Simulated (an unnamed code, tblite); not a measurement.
## A script for Mg3ZnO4 (GFN2-xTB)

These are simulated results from tblite 0.8.0, not measurements. The cell began as a database structure and was relaxed with r2SCAN in plane waves (unnamed code). It may be hypothetical. All runs are without spin polarisation.

The symmetry is P4/mmm (No. 123, tetragonal); conventional cell a = 2.987 Å, c = 8.439 Å, 9.41 Å³ an atom. Mg has 6 O at 2.11 Å; Mg has 6 O at 2.09–2.11 Å; Zn has 6 O at 2.11–2.13 Å; O has 5 Mg at 2.09–2.11 Å and 1 Zn at 2.13 Å; O has 2 Mg at 2.11 Å and 4 Zn at 2.11 Å; O has 6 Mg at 2.11 Å.

tblite solves periodic systems at the zone centre alone, so the script builds a cluster of 3×3×1 conventional cells (72 atoms), which folds in a coarse mesh of k points.

The script, run.py:

```python
import json
from ase import Atoms
from ase.build import make_supercell
from ase.units import Bohr, GPa, Hartree
from tblite.interface import Calculator

atoms = Atoms(['Mg', 'Mg', 'Mg', 'Zn', 'O', 'O', 'O', 'O'],
              cell=[[2.98653178, 0.0, 0.0], [0.0, 2.98653178, 0.0], [0.0, 0.0, 8.43889403]],
              scaled_positions=[[0.5, 0.5, 0.750508056], [0.0, 0.0, 0.5], [0.5, 0.5, 0.249491944], [0.0, 0.0, 0.0], [0.0, 0.0, 0.252394314], [0.5, 0.5, 0.0], [0.0, 0.0, 0.747605686], [0.5, 0.5, 0.5]],
              pbc=True)
cluster = make_supercell(atoms, [[3, 0, 0], [0, 3, 0], [0, 0, 1]])
calc = Calculator('GFN2-xTB', cluster.numbers, cluster.positions / Bohr, lattice=cluster.cell[:] / Bohr, periodic=cluster.pbc)
calc.set('temperature', 0.02 / Hartree)
calc.set('max-iter', 150)
res = calc.singlepoint()
levels = res.get('orbital-energies') * Hartree
nv = round(res.get('orbital-occupations').sum() / 2)
cells = len(cluster) // len(atoms)
out = {'energy_per_cell': res.get('energy') * Hartree / cells, 'homo': levels[nv - 1], 'lumo': levels[nv],
       'stress': (-res.get('virial') * Hartree / cluster.get_volume() / GPa).tolist(), 'charges': res.get('charges')[:len(atoms)].tolist(), 'electrons': 2 * nv / cells}
json.dump(out, open('results.json', 'w'))
for key, value in out.items():
    print(key, value)
```

Command: `python run.py`.

Output:

```
------------------------------------------------------------
  cycle        total energy    energy error   density error
------------------------------------------------------------
      1     -152.0694698883  -1.5228062E+02   5.3935116E-01
      2     -161.3473816215  -9.2779117E+00   4.4928953E-01
      3     -154.0974158400   7.2499658E+00   5.2371821E-01
      4     -164.8783815497  -1.0780966E+01   3.0650944E-01
      5     -169.7279864110  -4.8496049E+00   1.6331679E-01
      6     -171.7244274773  -1.9964411E+00   5.9631387E-02
      7     -171.9427804387  -2.1835296E-01   3.6898538E-02
      8     -171.9705508982  -2.7770459E-02   2.2464271E-02
      9     -171.9387246251   3.1826273E-02   2.2114000E-02
     10     -171.9671490383  -2.8424413E-02   1.4291105E-02
     11     -171.9693422858  -2.1932475E-03   1.2887732E-02
     12     -171.9694651518  -1.2286594E-04   1.2798625E-02
     13     -171.9735462386  -4.0810868E-03   9.6091612E-03
     14     -171.9763412720  -2.7950334E-03   6.1887265E-03
     15     -171.9778271101  -1.4858381E-03   1.4801238E-03
     16     -171.9778511041  -2.3994018E-05   1.4080731E-03
     17     -171.9777869842   6.4119889E-05   1.5425758E-03
     18     -171.9778643924  -7.7408219E-05   1.1908092E-03
     19     -171.9779498407  -8.5448280E-05   6.0159562E-04
     20     -171.9779651428  -1.5302120E-05   4.1069138E-04
     21     -171.9779777004  -1.2557598E-05   1.7322429E-04
     22     -171.9779791613  -1.4608437E-06   1.5718457E-04
     23     -171.9779795221  -3.6081082E-07   1.5797693E-04
     24     -171.9779804094  -8.8734780E-07   1.0844187E-04
     25     -171.9779802444   1.6501198E-07   1.2796408E-04
     26     -171.9779802807  -3.6326497E-08   1.2702511E-04
     27     -171.9779793124   9.6834296E-07   1.7203761E-04
     28     -171.9779793471  -3.4743124E-08   1.6965638E-04
     29     -171.9779792533   9.3799628E-08   1.7193440E-04
     30     -171.9779781617   1.0916505E-06   1.9981904E-04
     31     -171.9779787001  -5.3841657E-07   1.7957034E-04
     32     -171.9779794326  -7.3248185E-07   1.5741786E-04
     33     -171.9779806596  -1.2270164E-06   1.1258087E-04
     34     -171.9779809888  -3.2920508E-07   9.6661448E-05
     35     -171.9779816092  -6.2039391E-07   5.5748412E-05
     36     -171.9779817527  -1.4348109E-07   4.3588825E-05
     37     -171.9779817575  -4.8030984E-09   4.3298223E-05
     38     -171.9779816542   1.0329660E-07   5.7813490E-05
     39     -171.9779817005  -4.6328523E-08   5.3855417E-05
     40     -171.9779817228  -2.2304391E-08   5.1549674E-05
     41     -171.9779816407   8.2114411E-08   6.1761374E-05
     42     -171.9779817067  -6.5936717E-08   5.4828992E-05
     43     -171.9779818896  -1.8291448E-07   1.9074669E-05
------------------------------------------------------------

energy_per_cell -519.9732503209673
homo -14.344593531692153
lumo -13.678363268932086
stress [[-44.25529278196397, 3.126342232203232e-07, 3.3755946243059864e-07], [3.1263422328532483e-07, -44.255292781962865, 3.343955742517887e-07], [3.3755946230334057e-07, 3.3439557403955624e-07, -44.68599120101867]]
charges [0.23681635033242254, 0.25223979617007974, 0.2368041678050079, 0.4286753522852172, -0.2701800152742455, -0.3757802775011536, -0.27018196883776446, -0.2383862352915922]
electrons 32.0
```

The cycle table is in hartree for the whole cluster, and the lines after it are in eV (the energy for one cell). The printed stress is in GPa and positive in compression, and the pressure is its mean diagonal.

GFN2-xTB gives a gap of 0.67 eV. On the same cell, plane-wave PBE (unnamed code, 8×8×4 k points and the special points) gives a gap of 2.67 eV and r2SCAN a gap of 3.37 eV; on shared hosts these took about 9.2 and 24 core-seconds on the 8-atom cell. Semilocal gaps usually lie below measured ones. xTB was fitted to molecules, so gaps, charges and pressures of solids can be far off, and the gap also depends on the size of the cluster.

The same script was run on cells scaled at fixed shape and fractional coordinates:

| volume (Å³/atom) | energy (meV/atom) | pressure (GPa, positive in compression) | gap (eV) |
| --- | --- | --- | --- |
| 8.28 | -309.4 | -42.39 | 1.55 |
| 8.84 | -157.1 | -44.84 | 1.07 |
| 9.41 | 0.0 | -44.40 | 0.67 |
| 9.97 | 154.7 | -43.38 | 0.33 |
| 10.54 | 304.6 | -41.38 | 0.07 |

The minimum lies beyond the smallest of these volumes.

xTB was fitted mostly to molecules, and a small cluster samples few k points, so gaps, pressures and kinks along a curve can be far from a solid's.
